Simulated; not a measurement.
**SrC2: the effect of functional**

Crystal: SrC2.

```
Sr C
1.0
    -2.04334    2.04334    3.36029
     2.04334   -2.04334    3.36029
     2.04334    2.04334   -3.36029
Sr C
1 2
Direct
  0.00000 0.00000 0.00000
  0.58800 0.58800 0.00000
  0.41200 0.41200 0.00000
```

The cell isn't the ideal one: volume scaled by 0.98.

Alike in all runs:

- Program: an electronic-structure code
- Task: single point
- Potentials or basis: all-electron LAPW, scalar-relativistic
- Basis error allowed: 0.002 eV/atom
- k mesh: 9 × 9 × 9
- Occupations: fermi-dirac, width 0.05 eV
- Spin: no spin polarisation

```tsv
functional	cutoff	gap on the mesh (eV)	pressure (GPa)	largest force (eV/Å)
LDA	701 eV (chosen from the basis error)	1.79	4.3	6.84
PBEsol	697 eV (chosen from the basis error)	?	?	?
r2SCAN	695 eV (chosen from the basis error)	2.28	8.0	6.77
```

**Question.** What does the run with functional PBEsol give?

**Answer.** gap on the mesh 1.82 eV; pressure 6.9 GPa; largest force 7.44 eV/Å.

Caveats: an odd mesh through Γ misses points on the zone boundary, where band edges often lie; forces of over 1 eV/Å show positions far from the minimum, so gaps and moduli don't describe the material at rest.

Wall time of the runs with 3 atoms in the input: LDA single point, 52 s; PBEsol single point, 54 s; r2SCAN single point, 56 s. They ran on 2 threads of Arm Neoverse V1. This isn't a like-for-like benchmark. The hosts were shared, so the times are rough. The program was a development build.
